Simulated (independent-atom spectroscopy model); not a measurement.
HfSiTe: X-ray fluorescence

Material: HfSiTe, density 8.469 g/cm³ (from a cell in the Crystallography Open Database). Simulated primary fluorescence of a thick homogeneous sample (Sherman equation, xraylib cascade cross sections); no secondary enhancement or detector response. Only a fixed set of main lines is modelled (Kα, Kβ; from Sc Lℓ, Lη, Lα, Lβ1-4,6,15, Lγ1-3; from Gd Mα and Mβ, which are rough), and Siegbahn partners within 80 eV are merged at their weighted mean. Lines under 1 keV or 0.3 % are left out.

Conditions: 59.54 keV photons, incidence 45°, take-off 45° from the surface.

```tsv
energy (keV)	assignment	relative intensity	depth (μm)
7.893	Hf Lα1,2	1.2	4.1
8.905	Hf Lβ4	0.41	5.6
9.023	Hf Lβ1	1.1	5.7
9.163	Hf Lβ3	0.56	6.0
9.346	Hf Lβ2,15	0.31	6.3
27.202	Te Kα2	52.7	36
27.472	Te Kα1	100.0	37
30.978	Te Kβ1,3	36.5	47
31.704	Te Kβ2	7.6	49
```

The depth is the 1/e sampling depth of each line in this geometry.

**Question.** How do the shares of the listed intensity compare with the atomic fractions?

**Answer.** Te: 98.2 % of the intensity, 33.3 % of the atoms; Hf: 1.8 % of the intensity, 33.3 % of the atoms. Excitation, fluorescence yield and absorption in the matrix differ from line to line. No peak is listed for Si (not excited, outside the range or under the cut).
